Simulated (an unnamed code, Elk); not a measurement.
**Along the shortest BaTe bond**

```
Ba Te
1.0
     0.00000    3.41000    3.41000
     3.41000    0.00000    3.41000
     3.41000    3.41000    0.00000
Ba Te
1 1
Direct
  0.00000 0.00000 0.00000
  0.50000 0.50000 0.50000
```

Atom numbers follow the list: Ba1, Te2.

The cell is COD entry 1010423, as deposited and not checked against the literature; nothing was relaxed. It is an old determination, and later ones may differ.

Spin–orbit coupling is left out, though it moves levels of the heavy atoms by tenths of an eV or more.

These are results of DFT, PBE, all-electron APW+lo, Dirac cores, scalar-relativistic bands (Elk 11.2.3 with local patches), not measurements.

Numerical set-up: a Γ-centred 8×8×8 k mesh, Fermi–Dirac smearing of 0.0544 eV, R·Kmax = 8 on the mean sphere radius, lmax = 10, no spin polarisation; local orbitals for empty d or f shells were added to the species files; the unnamed code's LAPW agrees with Elk's plain run of this crystal within 0.15 eV in the gap (where the two part, Elk's levels and gaps are left out).

The line runs from the nucleus of Te2 to its nearest neighbour, Ba1 or a periodic image of it, 3.410 Å away.

Sphere radii: Ba 2.80, Te 2.60 bohr.

The ELF can kink where the line crosses a sphere's surface.

Rows next to the minimum are withheld:

```
x (Å)  density (e/Å³)   ELF
0.116             784  0.59
0.347            32.5  0.62
0.578            6.51  0.57
0.809            1.33  0.25
1.040           0.577  0.49
1.272           0.324  0.70
2.427           0.894  0.75
2.659            2.03  0.41
2.890            8.64  0.44
3.121              56  0.53
```

(1) What are the place and value of the density minimum between the two nuclei?

## Answers

(1) 0.15 e/Å³, about 1.79 Å from Te2, where the ELF is 0.16.

Wall times with 2 atoms in the input: unnamed code, 25 s on one thread (processor not recorded). The unnamed code was a development build.
